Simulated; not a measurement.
## Tb, hcp: geometry optimisation

Computed with DFT, PBE, plane waves (420 eV) with PAW, scalar-relativistic.

k-point mesh 10×10×6, Fermi-Dirac smearing 0.05 eV, starting moments 6.00, -6.00 μB. Cell and atoms relax.

Starting structure:

```yaml
crystal:
  lattice:
    - [3.6010010916, 0.0, 0.0]
    - [-1.8005005458, 3.1185584244, 0.0]
    - [0.0, 0.0, 5.6936]
  atoms:
    - { symbol: Tb, position: [0.3333333333, 0.6666666667, 0.25], spin: 6.0 }
    - { symbol: Tb, position: [0.6666666667, 0.3333333333, 0.75], spin: -6.0 }
hamiltonian:
  xc: pbe
  pseudopotentials:
    kind: paw
    paw:
      Tb: "pseudopotentials/Tb.paw"
basis:
  ecutwfc: 420
  fft_grid_basis: typed
kpoints:
  mp_grid: { grid: [10, 10, 6], shift: [0, 0, 0] }
magnetization:
  spin_polarized: true
scf:
  occupations: { method: fermi_dirac, width: 0.05 }
relax:
  max_steps: 60
  f_tol: 0.01
  cell: {}
```

What cell does the relaxation end in?

P6_3/mmc (spin ignored) with a = 3.590 Å, c = 5.753 Å (c/a = 1.602); 32.11 Å³ per atom against 31.97 at the start (0.4 %).

How much energy does the relaxation gain?

0.8 meV per atom.

Which magnetic state does it end in?

antiferromagnetic, largest moment 5.96 μB in the atomic sphere; moments 5.96, -5.96 μB.

The f occupation was not exhaustively searched.

The PBE relaxation behind this (2 atoms in its input) needed 20 s of wall time on 4 threads (processor not recorded). The program was a development build.
